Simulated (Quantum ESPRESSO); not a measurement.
# Co (P6_3/mmc) in Quantum ESPRESSO: single point with BP86

Aim: the single point of Co with BP86.

All numbers are computed with Quantum ESPRESSO 7.5; they aren't measurements. Logs are shortened: lines on timing, memory, paths and dates and some standing lists are left out, and cuts for length are marked.

### 1 Starting point

Symmetry: P6_3/mmc, No. 194, hexagonal system. The conventional cell has a = 2.472 Å, b = 2.472 Å, c = 4.021 Å, α = 90.00°, β = 90.00°, γ = 120.00°. Around Co (site symmetry -6m2) lie 12 Co at 2.47 Å.

### 2 Single point, BP86, collinear spin, random start

Input file pw.in:

```
&CONTROL
  calculation = 'scf'
  prefix = 'pwscf'
  outdir = './tmp'
  pseudo_dir = './pseudo'
  tprnfor = .true.
  tstress = .true.
  disk_io = 'nowf'
/
&SYSTEM
  ibrav = 0
  nat = 2
  ntyp = 2
  ecutwfc = 27
  ecutrho = 216
  nbnd = 28
  input_dft = 'bp'
  occupations = 'smearing'
  smearing = 'mv'
  degauss = 0.01999163
  nspin = 2
  starting_magnetization(1) = -0.1165
  starting_magnetization(2) = -0.1376
/
&ELECTRONS
  conv_thr = 4d-10
  electron_maxstep = 120
  mixing_beta = 0.3
/
ATOMIC_SPECIES
Co1   58.9332 co_pbe_v1.2.uspp.F.UPF
Co2   58.9332 co_pbe_v1.2.uspp.F.UPF
CELL_PARAMETERS angstrom
   2.4719999032    0.0000000000    0.0000000000
  -1.2359999516    2.1408147143    0.0000000000
   0.0000000000    0.0000000000    4.0211440800
ATOMIC_POSITIONS crystal
Co1    0.6666666667    0.3333333333    0.7500000000
Co2    0.3333333333    0.6666666667    0.2500000000
K_POINTS automatic
10 10 6 0 0 0
```

Potentials or basis: GBRV 1.5 PBE.

Started as:

```bash
$ OMP_NUM_THREADS=1 pw.x -in pw.in > pw.out
```

pw.out:

```text
This program is part of the open-source Quantum ESPRESSO suite
     for quantum simulation of materials; please cite
         "P. Giannozzi et al., J. Phys.:Condens. Matter 21 395502 (2009);
         "P. Giannozzi et al., J. Phys.:Condens. Matter 29 465901 (2017);
         "P. Giannozzi et al., J. Chem. Phys. 152 154105 (2020);
     in publications or presentations arising from this work. More details at

     IMPORTANT: XC functional enforced from input :
     Exchange-correlation= BP
                           (   1   1   1   1   0   0   0)
     Any further DFT definition will be discarded
     Please, verify this is what you really want

     Message from routine setup:
     using ibrav=0 with symmetry is DISCOURAGED, use correct ibrav instead

     G-vector sticks info
     --------------------
     sticks:   dense  smooth     PW     G-vecs:    dense   smooth      PW
     Sum         313     163     55                 7631     2731     549

     Using Slab Decomposition

     bravais-lattice index     =            0
     lattice parameter (alat)  =       4.6714  a.u.
     unit-cell volume          =     143.6064 (a.u.)^3
     number of atoms/cell      =            2
     number of atomic types    =            2
     number of electrons       =        34.00
     number of Kohn-Sham states=           28
     kinetic-energy cutoff     =      27.0000  Ry
     charge density cutoff     =     216.0000  Ry
     scf convergence threshold =      4.0E-10
     mixing beta               =       0.3000
     number of iterations used =            8  plain     mixing
     Exchange-correlation= BP
                           (   1   1   1   1   0   0   0)

     celldm(1)=   4.671403  celldm(2)=   0.000000  celldm(3)=   0.000000
     celldm(4)=   0.000000  celldm(5)=   0.000000  celldm(6)=   0.000000

     crystal axes: (cart. coord. in units of alat)
               a(1) = (   1.000000   0.000000   0.000000 )
               a(2) = (  -0.500000   0.866025   0.000000 )
               a(3) = (   0.000000   0.000000   1.626676 )

     reciprocal axes: (cart. coord. in units 2 pi/alat)
               b(1) = (  1.000000  0.577350 -0.000000 )
               b(2) = (  0.000000  1.154701  0.000000 )
               b(3) = (  0.000000 -0.000000  0.614750 )

     PseudoPot. # 1 for Co read from file:
     co_pbe_v1.2.uspp.F.UPF
     Pseudo is Ultrasoft + core correction, Zval = 17.0
     Generated by new atomic code, or converted to UPF format
     Using radial grid of  863 points,  6 beta functions with:
                l(1) =   0
                l(2) =   0
                l(3) =   1
                l(4) =   1
                l(5) =   2
                l(6) =   2
     Q(r) pseudized with  8 coefficients,  rinner =    1.200   1.200   1.200
                                                       1.200   1.200

     PseudoPot. # 2 for Co read from file:
     co_pbe_v1.2.uspp.F.UPF
     Pseudo is Ultrasoft + core correction, Zval = 17.0
     Generated by new atomic code, or converted to UPF format
     Using radial grid of  863 points,  6 beta functions with:
                l(1) =   0
                l(2) =   0
                l(3) =   1
                l(4) =   1
                l(5) =   2
                l(6) =   2
     Q(r) pseudized with  8 coefficients,  rinner =    1.200   1.200   1.200
                                                       1.200   1.200

     atomic species   valence    mass     pseudopotential
     Co1              17.00    58.93320     Co( 1.00)
     Co2              17.00    58.93320     Co( 1.00)

     Starting magnetic structure
     atomic species   magnetization
     Co1            -0.117
     Co2            -0.138

     12 Sym. Ops. (no inversion) found ( 6 have fractional translation)

   Cartesian axes

     site n.     atom                  positions (alat units)
         1        Co1    tau(   1) = (   0.5000000   0.2886751   1.2200074  )
         2        Co2    tau(   2) = (  -0.0000000   0.5773503   0.4066691  )

     number of k points=    56  Marzari-Vanderbilt smearing, width (Ry)=  0.0200
                       cart. coord. in units 2pi/alat
        k(    1) = (   0.0000000   0.0000000   0.0000000), wk =   0.0016667
        k(    2) = (   0.0000000   0.0000000   0.1024584), wk =   0.0033333
        k(    3) = (   0.0000000   0.0000000   0.2049168), wk =   0.0033333
        k(    4) = (   0.0000000   0.0000000  -0.3073752), wk =   0.0016667
        k(    5) = (   0.0000000   0.1154701   0.0000000), wk =   0.0100000
        k(    6) = (   0.0000000   0.1154701   0.1024584), wk =   0.0200000
[... 48 lines left out ...]
        k(   55) = (   0.3000000   0.5196152   0.2049168), wk =   0.0200000
        k(   56) = (   0.3000000   0.5196152  -0.3073752), wk =   0.0100000

     Dense  grid:     7631 G-vectors     FFT dimensions: (  24,  24,  36)

     Smooth grid:     2731 G-vectors     FFT dimensions: (  15,  15,  30)

     Check: negative core charge=   -0.000042
     Generating pointlists ...
     new r_m :   0.4114 (alat units)  1.9220 (a.u.) for type    1
     new r_m :   0.4114 (alat units)  1.9220 (a.u.) for type    2

     Initial potential from superposition of free atoms

     starting charge      32.0000, renormalised to      34.0000
     Starting wfcs are   26 randomized atomic wfcs +    2 random wfcs

     Self-consistent Calculation

     iteration #  1     ecut=    27.00 Ry     beta= 0.30
     Davidson diagonalization with overlap
     ethr =  1.00E-02,  avg # of iterations =  4.3

     total energy              =    -593.94103632 Ry
     estimated scf accuracy    <      14.65515243 Ry

     total magnetization       =    -2.16 Bohr mag/cell
     absolute magnetization    =     2.21 Bohr mag/cell

     iteration #  2     ecut=    27.00 Ry     beta= 0.30
     Davidson diagonalization with overlap
     ethr =  1.00E-02,  avg # of iterations =  2.0

     total energy              =    -596.95311373 Ry
     estimated scf accuracy    <       0.42735182 Ry

     total magnetization       =    -3.17 Bohr mag/cell
     absolute magnetization    =     3.31 Bohr mag/cell

     iteration #  3     ecut=    27.00 Ry     beta= 0.30
     Davidson diagonalization with overlap
     ethr =  1.26E-03,  avg # of iterations =  1.5

     total energy              =    -597.00946408 Ry
     estimated scf accuracy    <       0.87072164 Ry

     total magnetization       =    -3.11 Bohr mag/cell
     absolute magnetization    =     3.28 Bohr mag/cell

     iteration #  4     ecut=    27.00 Ry     beta= 0.30
     Davidson diagonalization with overlap
     ethr =  1.26E-03,  avg # of iterations =  1.0

     total energy              =    -597.03897116 Ry
     estimated scf accuracy    <       0.00456709 Ry

     total magnetization       =    -3.33 Bohr mag/cell
     absolute magnetization    =     3.50 Bohr mag/cell

     iteration #  5     ecut=    27.00 Ry     beta= 0.30
     Davidson diagonalization with overlap
     ethr =  1.34E-05,  avg # of iterations =  2.0

     total energy              =    -597.04118238 Ry
     estimated scf accuracy    <       0.00248439 Ry

     total magnetization       =    -3.32 Bohr mag/cell
     absolute magnetization    =     3.51 Bohr mag/cell

     iteration #  6     ecut=    27.00 Ry     beta= 0.30
     Davidson diagonalization with overlap
     ethr =  7.31E-06,  avg # of iterations =  1.5

     total energy              =    -597.04162527 Ry
     estimated scf accuracy    <       0.00051465 Ry

     total magnetization       =    -3.32 Bohr mag/cell
     absolute magnetization    =     3.59 Bohr mag/cell

     iteration #  7     ecut=    27.00 Ry     beta= 0.30
     Davidson diagonalization with overlap
     ethr =  1.51E-06,  avg # of iterations =  1.2

     total energy              =    -597.04168790 Ry
     estimated scf accuracy    <       0.00005993 Ry

     total magnetization       =    -3.32 Bohr mag/cell
     absolute magnetization    =     3.60 Bohr mag/cell

     iteration #  8     ecut=    27.00 Ry     beta= 0.30
     Davidson diagonalization with overlap
     ethr =  1.76E-07,  avg # of iterations =  1.0

     total energy              =    -597.04169948 Ry
     estimated scf accuracy    <       0.00000975 Ry

     total magnetization       =    -3.32 Bohr mag/cell
     absolute magnetization    =     3.61 Bohr mag/cell

     iteration #  9     ecut=    27.00 Ry     beta= 0.30
     Davidson diagonalization with overlap
     ethr =  2.87E-08,  avg # of iterations =  1.5

     total energy              =    -597.04170241 Ry
     estimated scf accuracy    <       0.00000147 Ry

     total magnetization       =    -3.32 Bohr mag/cell
     absolute magnetization    =     3.62 Bohr mag/cell

     iteration # 10     ecut=    27.00 Ry     beta= 0.30
     Davidson diagonalization with overlap
     ethr =  4.31E-09,  avg # of iterations =  1.1

     total energy              =    -597.04170274 Ry
     estimated scf accuracy    <       0.00000032 Ry

     total magnetization       =    -3.33 Bohr mag/cell
     absolute magnetization    =     3.62 Bohr mag/cell

     iteration # 11     ecut=    27.00 Ry     beta= 0.30
     Davidson diagonalization with overlap
     ethr =  9.41E-10,  avg # of iterations =  1.1

     total energy              =    -597.04170287 Ry
     estimated scf accuracy    <       0.00000002 Ry

     total magnetization       =    -3.33 Bohr mag/cell
     absolute magnetization    =     3.62 Bohr mag/cell

     iteration # 12     ecut=    27.00 Ry     beta= 0.30
     Davidson diagonalization with overlap
     ethr =  4.87E-11,  avg # of iterations =  1.5

     total energy              =    -597.04170291 Ry
     estimated scf accuracy    <          5.8E-10 Ry

     total magnetization       =    -3.33 Bohr mag/cell
     absolute magnetization    =     3.62 Bohr mag/cell

     iteration # 13     ecut=    27.00 Ry     beta= 0.30
     Davidson diagonalization with overlap
     ethr =  1.70E-12,  avg # of iterations =  1.9

     total energy              =    -597.04170293 Ry
     estimated scf accuracy    <          5.6E-10 Ry

     total magnetization       =    -3.33 Bohr mag/cell
     absolute magnetization    =     3.62 Bohr mag/cell

     iteration # 14     ecut=    27.00 Ry     beta= 0.30
     Davidson diagonalization with overlap
     ethr =  1.64E-12,  avg # of iterations =  2.0

     Magnetic moment per site  (integrated on atomic sphere of radius R)
     atom   1 (R=0.411)  charge= 15.6020  magn= -1.7295
     atom   2 (R=0.411)  charge= 15.6020  magn= -1.7295

     End of self-consistent calculation

     Number of k-points >= 100: set verbosity='high' to print the bands.

     the Fermi energy is    18.6489 ev

!    total energy              =    -597.04170294 Ry
     estimated scf accuracy    <          6.0E-11 Ry
     smearing contrib. (-TS)   =       0.00173094 Ry
     internal energy E=F+TS    =    -597.04343388 Ry

     The total energy is F=E-TS. E is the sum of the following terms:
     one-electron contribution =    -304.06362055 Ry
     hartree contribution      =     174.29659473 Ry
     xc contribution           =     -65.63916716 Ry
     ewald contribution        =    -401.63724090 Ry

     total magnetization       =    -3.33 Bohr mag/cell
     absolute magnetization    =     3.62 Bohr mag/cell

     convergence has been achieved in  14 iterations

     Forces acting on atoms (cartesian axes, Ry/au):

     atom    1 type  1   force =     0.00000000    0.00000000    0.00000000
     atom    2 type  2   force =     0.00000000    0.00000000    0.00000000

     Total force =     0.000000     Total SCF correction =     0.000000

     Computing stress (Cartesian axis) and pressure

          total   stress  (Ry/bohr**3)                   (kbar)     P=    -2124.97
  -0.01440650  -0.00000000  -0.00000000        -2119.27       -0.00       -0.00
  -0.00000000  -0.01440650  -0.00000000           -0.00    -2119.27       -0.00
  -0.00000000   0.00000000  -0.01452283           -0.00        0.00    -2136.38

=------------------------------------------------------------------------------=
   JOB DONE.
=------------------------------------------------------------------------------=
```

Wall time 11 s (1 thread of Intel Xeon 6985P-C at 2.30GHz (Granite Rapids), shared host); peak memory 0.07 GiB.

The run converged, but some of its settings lie outside the range that counts as converged (typed here: ecut_scale = 0.6; smearing = cold; width = 0.272), so its numbers aren't taken as properties of the crystal.

What came out:

| Quantity | Value |
| --- | --- |
| Free energy | -8123.1662 eV |
| Pressure | -212.5 GPa |
| Band gap on the k mesh | none (metal or under the smearing width) |
| Net moment | -3.33 μB per cell |
| Absolute moment | 3.62 μB per cell |
| Site moments | Co -1.73 μB |
| Valence electrons inside the program's atomic spheres | Co 15.60 |

Caveat: the potentials were made for another functional, which shifts forces and pressure; the pressure on the cell as given is tens of GPa; the cutoff lies well under what these potentials need, so the values aren't converged.
